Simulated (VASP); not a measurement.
Crystal: Ba2NF.

```
Ba F N
1.0
     4.10820    0.00000    0.00000
     0.00000    4.10820    0.00000
     0.00000    0.00000    5.59876
Ba F N
2 1 1
Direct
  0.50000 0.50000 0.50000
  0.00000 0.00000 0.00000
  0.50000 0.50000 0.00000
  0.00000 0.00000 0.50000
```

The cell comes from a database or a generator and needn't be the stable form of this composition.

Base run:

```yaml
Program: VASP 6.6.1
Functional: r2SCAN
Potentials_or_basis: VASP PAW PBE potentials, release 64 (Ba_sv, F, N)
Cutoff: 520 eV
k_mesh: 5 × 5 × 4
Occupations: fermi-dirac, width 0.05 eV
Spin: no spin polarisation
```

Its results: pressure -0.9 GPa.

Question: After a change of settings the same cell gave: pressure 2.2 GPa. Which change was it?
A. functional from r2SCAN to RPBE
B. functional from r2SCAN to TPSS
C. functional from r2SCAN to PBE
D. functional from r2SCAN to SCAN

Answer: A.

Caveats: the PAW data sets were made with another functional, which shifts forces and pressure a little.

Timing: 11 timed runs behind this (inputs of 4 atoms) took 2 to 8.6 min of wall time each (median 2.2 min), on one MPI rank of AMD EPYC 7R13 (Zen 3). Among them: PBE band structure, 2 min; SCAN band structure, 8.6 min. This isn't a like-for-like benchmark. The hosts were shared, so the times are rough.
